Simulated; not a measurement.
# YbMn2Sb2 (P-3m1): notebook, part 2 of 2

**3. Relaxation of cell and atoms, BLYP, collinear spin, ferromagnetic start**

Contents of input.yaml:

```yaml
crystal:
  lattice:
    - [4.522, 0.0, 0.0]
    - [-2.261, 3.9161668759, 0.0]
    - [0.0, 0.0, 7.439]
  atoms:
    - { symbol: Yb, position: [0.0, 0.0, 0.0], spin: 1.0 }
    - { symbol: Sb, position: [0.6666666667, 0.3333333333, 0.74] }
    - { symbol: Sb, position: [0.3333333333, 0.6666666667, 0.26] }
    - { symbol: Mn, position: [0.6666666667, 0.3333333333, 0.38], spin: 4.0 }
    - { symbol: Mn, position: [0.3333333333, 0.6666666667, 0.62], spin: 4.0 }
hamiltonian:
  xc: blyp
  pseudopotentials: { kind: paw }
magnetization:
  spin_polarized: true
kpoints:
  mp_grid: { grid: [7, 7, 4] }
scf:
  occupations: { method: fermi_dirac, width: 0.05 }
output:
  forces: true
  stress: true
relax:
  f_tol: 0.01
  max_steps: 40
  cell: { stress_tol: 0.05 }
```

Potentials or basis: built-in PAW.

Launch:

```
$ dft run input.yaml --threads 2 --pin off --max-ram 5632MiB --backend cpu --events-out ev --progress --plain --runs-dir out
```

The log of the run:

```text
Warning: where an SCF of this run starts from atoms to list the orders of its open shells, Yb (site 0, from 0) starts with 0.44 μB on its 4f shell and 0.44 μB on its 5d shell, in the place of the 1.00 μB that the deck gives it: its open shells can hold no more by Hund's first rule. To start from spheres of the given moment, type scf.initial_density.shell_occupations: []
Warning: RAYON_NUM_THREADS=2 ignored (pool sized by the plan → 2); use --threads N
Engine: dft, x86_64-unknown-linux-gnu
Pseudopotentials: kind: paw
Pseudopotential: Yb, paw, valence charge 24, recommended cutoff 420 eV (normal), Yb.paw
Pseudopotential: Sb, paw, valence charge 15, recommended cutoff 420 eV (normal), Sb.paw
Pseudopotential: Mn, paw, valence charge 15, recommended cutoff 420 eV (normal), Mn.paw
Functional definition: BLYP
  parameter beta = 0.0042
  parameter a = 0.04918
  parameter b = 0.132
  parameter c = 0.2533
  parameter d = 0.349
  exchange = b88_x(beta = beta)
  correlation = lyp_c(a = a, b = b, c = c, d = d)
Crystal: 5 atoms, lattice volume = 131.737 Å³
Basis set: ecut = 420 eV, 2563 PW (Γ), exchange–correlation on 64×64×100 points (8 copies of the dense FFT grid, shifted against one another)
[... 156 lines left out ...]
  E_smearing   = -0.058692  (= −TS)
  E_closure    = 0.000000  (closes the sum)
  Σ components = -34634.080236   (vs F -34634.080236, Δ=0.00e0)
--- Forces (eV/Å), atoms counted from 1 ---
  atom   1  Yb    -0.00000000     0.00000000     0.00000000
  atom   2  Sb     0.00000000     0.00000000    -0.00343660
  atom   3  Sb     0.00000000    -0.00000000     0.00343660
  atom   4  Mn     0.00000000     0.00000000     0.00066774
  atom   5  Mn     0.00000000    -0.00000000    -0.00066774
  max |Σ_I F_I| component: 9.25e-18 eV/Å
--- Stress (GPa, compression-positive) ---
        0.000647      -0.000000       0.000000
       -0.000000       0.000647       0.000000
        0.000000       0.000000      -0.005412
  P = ⅓ Tr σ = -0.0014 GPa (-0.014 kbar)
--- Relaxed structure (4 steps of the walk, 4 accepted, 1 SCFs on fresh bases) ---
  F+E_penalty+E_count = -34634.08023596 eV   max|allowed force component| = 3.437e-3 eV/Å   (the final SCF, on the basis selected at the relaxed cell)
  cell:  # Å, volume = 135.6855 Å³
    - [4.550221767774419, 0.0, 0.0]
    - [-2.2751108838872094, 3.940607643745583, 1.5811083423562037e-33]
    - [0.0, 3.003412605103775e-33, 7.567244889658297]
  atoms:
    - { symbol: Yb, position: [-7.661087373547027e-36, 2.8687723731532775e-35, 1.0493689530710624e-19] }
    - { symbol: Sb, position: [0.6666666666666666, 0.3333333333333333, 0.7488702069215305] }
    - { symbol: Sb, position: [0.3333333333333333, 0.6666666666666666, 0.25112979307846955] }
    - { symbol: Mn, position: [0.6666666666666666, 0.3333333333333333, 0.37730126459725943] }
    - { symbol: Mn, position: [0.3333333333333333, 0.6666666666666666, 0.6226987354027407] }
```

Run time: 1.9 min. Hardware: 2 threads of Intel Xeon Platinum 8259CL at 2.50GHz (Skylake/Cascade Lake), shared host; peak memory 0.77 GiB.

Results:

```
Free energy                            : -34634.0802 eV
Relaxed volume                         : 27.14 Å³/atom
Relaxed cell                           : a = 4.550 Å, b = 4.550 Å, c = 7.567 Å, α = 90.00°, β = 90.00°, γ = 120.00°
Space group after relaxing (to 0.05 Å) : P-3m1 (No. 164)
Energy gained by relaxing              : 10.3 meV/atom
Ionic steps                            : 5
Pressure after relaxing                : 0.0 GPa
Largest force after relaxing           : 0.003 eV/Å
Net moment                             : 8.69 μB per cell
Absolute moment                        : 8.89 μB per cell
Site moments                           : Yb +0.03; Sb -0.00; Mn +3.99 μB
```

Forces on the atoms (eV/Å):
```
Yb   0.000  0.000  0.000
Sb   0.000  0.000 -0.003
Sb   0.000  0.000  0.003
Mn   0.000  0.000  0.001
Mn   0.000  0.000 -0.001
```

The path:
| step | energy change (eV) | largest force (eV/Å) | volume (Å³) |
| --- | --- | --- | --- |
| 1 | 0.0000 | 0.4536 | 131.74 |
| 2 | -0.0457 | 0.0774 | 133.35 |
| 3 | -0.0503 | 0.0175 | 134.87 |
| 4 | -0.0506 | 0.0033 | 135.69 |
| 5 | -0.0517 | 0.0034 | 135.69 |

Final structure:
```xyz
5
Lattice="4.5502 0.0000 0.0000 -2.2751 3.9406 0.0000 0.0000 0.0000 7.5672" Properties=species:S:1:pos:R:3 pbc="T T T"
Yb    0.0000    0.0000    0.0000
Sb    2.2751    1.3135    5.6669
Sb    0.0000    2.6271    1.9004
Mn    2.2751    1.3135    2.8551
Mn    0.0000    2.6271    4.7121
```

Caveat: the magnetic or orbital state may not be the lowest; the plane-wave basis is chosen anew once the cell has moved, so the energies of steps on either side of that aren't comparable; spin-orbit coupling is left out, which moves the levels of the heavy elements; without U or exact exchange the f levels are misplaced, which can shift volumes; only a ferromagnetic start was run, and an antiferromagnetic order may lie lower in energy; the PAW data sets come from PBE, with cores solved anew for the run's functional, which leaves a small shift of forces and pressure. BLYP gives volumes clearly too large for solids.

**4. Single point, PBE, collinear spin, ferromagnetic start**

Changes to input.yaml since step 3:

```diff
@@ -12,3 +12,3 @@
 hamiltonian:
-  xc: blyp
+  xc: pbe
   pseudopotentials: { kind: paw }
@@ -19,3 +19,3 @@
 scf:
-  occupations: { method: fermi_dirac, width: 0.05 }
+  occupations: { method: gaussian, width: 0.012 }
 output:
@@ -23,5 +23,6 @@
   stress: true
-relax:
-  f_tol: 0.01
-  max_steps: 40
-  cell: { stress_tol: 0.05 }
+  eigenvalues: true
+  write_density: true
+  write_potential: true
+  elf: true
+  volumetric_format: npy
```

Potentials or basis: built-in PAW.

Launch:

```
$ dft run input.yaml --threads 2 --pin off --max-ram 5632MiB --backend cpu --events-out ev --progress --plain --runs-dir out
```

The log of the run:

```text
Warning: where an SCF of this run starts from atoms to list the orders of its open shells, Yb (site 0, from 0) starts with 0.44 μB on its 4f shell and 0.44 μB on its 5d shell, in the place of the 1.00 μB that the deck gives it: its open shells can hold no more by Hund's first rule. To start from spheres of the given moment, type scf.initial_density.shell_occupations: []
Warning: RAYON_NUM_THREADS=2 ignored (pool sized by the plan → 2); use --threads N
[... 96 lines left out ...]
  k-point 2 ↑: bands = ["-71.0336", "-71.0307", "-41.1108", "-39.8167", "-39.8167", "-39.8044", "-39.8044", "-39.7462", "-39.7352", "-17.9996", "-17.9996", "-17.9972", "-17.9972", "-17.9926", "-17.9915", "-17.9711", "-17.9711", "-17.9707", "-17.9707", "-13.5101", "-13.4753", "-13.4753", "0.3081", "0.6137", "5.9930", "6.6840", "6.6840", "6.8698", "6.8698", "7.1529", "7.6367", "7.6367", "7.8876", "8.0105", "8.0105", "9.7010", "10.0280", "10.0280", "10.1283", "10.1494", "10.1494", "10.1823", "10.1864", "10.5357", "10.5357", "10.9628", "10.9628", "12.1910", "12.7895", "13.1041", "13.1041", "14.5938", "14.8156", "14.8156", "15.2723", "15.2723"]
  k-point 27 ↓: bands = ["-66.8098", "-66.8092", "-41.0827", "-35.6615", "-35.6598", "-35.6448", "-35.6333", "-35.6307", "-35.6260", "-18.0021", "-18.0008", "-18.0007", "-17.9993", "-17.9902", "-17.9901", "-17.9754", "-17.9751", "-17.9748", "-17.9745", "-13.4647", "-13.4608", "-13.4543", "1.2665", "1.3949", "6.4621", "6.5798", "7.3787", "7.5915", "8.5598", "8.5740", "10.1360", "10.1376", "10.1485", "10.1676", "10.1704", "10.1777", "10.1962", "10.3802", "10.6219", "10.6261", "10.8051", "11.2865", "11.5382", "11.6483", "12.0109", "12.1988", "12.3958", "13.6494", "13.8396", "14.4866", "14.8215", "15.5626", "15.6714", "15.7546", "16.1312", "16.8322"]
```

rho_z.tsv:

```text
# z_ang	rho[e/angstrom^3]	rho_spin[e/angstrom^3]
# format = dft-planar-average/11
# lattice	4.522000000	0.000000000	0.000000000
# lattice	-2.261000000	3.916166876	0.000000000
# lattice	0.000000000	0.000000000	7.439000000
# sites	5
# site	70	0.000000000	0.000000000	0.000000000
# site	51	2.261000000	1.305388959	5.504860000
# site	51	0.000000000	2.610777917	1.934140000
# site	25	2.261000000	1.305388959	2.826820000
# site	25	0.000000000	2.610777917	4.612180000
0.000000	1.517230e0	6.368486e-3
0.148780	1.366395e0	6.420842e-3
0.297560	1.008354e0	6.413454e-3
0.446340	6.339029e-1	6.210716e-3
0.595120	3.714071e-1	5.959224e-3
0.743900	2.356777e-1	5.784763e-3
[... 42 lines left out ...]
7.141440	1.008354e0	6.413454e-3
7.290220	1.366395e0	6.420842e-3
```

Wall time 38 s (2 threads of Intel Xeon Platinum 8259CL at 2.50GHz (Skylake/Cascade Lake), shared host); peak memory 0.72 GiB.

Results:

- Free energy: -34562.3662 eV
- Pressure: -0.9 GPa
- Largest force: 0.591 eV/Å
- Band gap on the k mesh: none (metal or under the smearing width)
- Net moment: 8.74 μB per cell
- Absolute moment: 8.93 μB per cell
- Site moments: Yb +0.08; Sb -0.01; Mn +3.93 μB

Forces on the atoms (eV/Å):
```
Yb   0.000  0.000  0.000
Sb   0.000  0.000  0.591
Sb   0.000  0.000 -0.591
Mn   0.000  0.000 -0.354
Mn   0.000  0.000  0.354
```

Caveat: the magnetic or orbital state may not be the lowest; spin-orbit coupling is left out, which moves the levels of the heavy elements; without U or exact exchange the f levels are misplaced, which can shift volumes; only a ferromagnetic start was run, and an antiferromagnetic order may lie lower in energy.
